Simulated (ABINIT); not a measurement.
CrB in ABINIT: the effect of Hubbard term

CrB:

```
Cr B
1.0
     1.48450   -3.92900    0.00000
     1.48450    3.92900    0.00000
     0.00000    0.00000    2.93200
Cr B
2 2
Direct
  0.14450 0.85550 0.25000
  0.85550 0.14450 0.75000
  0.43500 0.56500 0.25000
  0.56500 0.43500 0.75000
```

Alike in all runs:

- Program: ABINIT 10.8.3 (patched build)
- Task: single point
- Functional: LDA
- Potentials or basis: JTH PAW PBE v2.0
- Cutoff: 626 eV
- k mesh: 6 × 6 × 5
- Occupations: fermi-dirac, width 0.05 eV
- Spin: collinear spin, ferromagnetic start
- Starting moments: [3.0, 3.0, 0.0, 0.0] μB
- Double counting (usepawu): 1
- Fine-grid cutoff: 1224.51 eV

```csv
Hubbard term,pressure (GPa),moment (μB),largest force (eV/Å)
Cr d U = 4 eV,-6.5,2.43,0.22
Cr d U = 6 eV,?,?,?
Cr d U = 8 eV,45.0,6.46,1.02
```

What does the run with Hubbard term Cr d U = 6 eV give?

Pressure 29.5 GPa; moment 5.51 μB; largest force 0.54 eV/Å.

Caveats: all runs use coarse meshes; the PAW data sets were made with another functional, which shifts forces and pressure a little; the U is typed as a test and isn't derived for this compound; the atomic spheres overlap; the pressure on the cell as given is tens of GPa (some runs).

Time and hardware: 3 timed runs behind this (LDA+U single point; inputs of 4 atoms) needed 2.8 to 3.2 min of wall time each, on one thread of Arm Neoverse V1. Launch command: `abinit run.abi > log 2>&1`. The hosts were shared with other jobs.
